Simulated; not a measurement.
Runs of the program on WC (Qusongite). Symmetry: P-6m2, No. 187, hexagonal system. Conventional cell: a = 2.907 Å, b = 2.907 Å, c = 2.837 Å, α = 90.00°, β = 90.00°, γ = 120.00°. Around W (site symmetry -6m2) lie 6 C at 2.20 Å. C (site symmetry -6m2) is surrounded by 6 W at 2.20 Å.

```csv
level,pressure (GPa)
LDA,-9.7
r2SCAN,1.5
PBE,(a)
PBEsol,-3.4
```

Alike in all rows: task band structure; potentials or basis all-electron LAPW, scalar-relativistic; no spin polarisation; cell as given; k mesh 10 × 10 × 9; cutoff (eV) 335; smearing fermi-dirac 0.05 eV; basis error allowed 0.001 eV/atom.

**Question.** Fill in the values left out.

**Answer.** (a) 5.7.

Run times: 4 timed runs behind this (inputs of 2 atoms) took 9.1 to 12 s of wall time each, on one thread of AMD EPYC 9R45 (Zen 5). The hosts were shared, so the times are rough. The program was a development build.
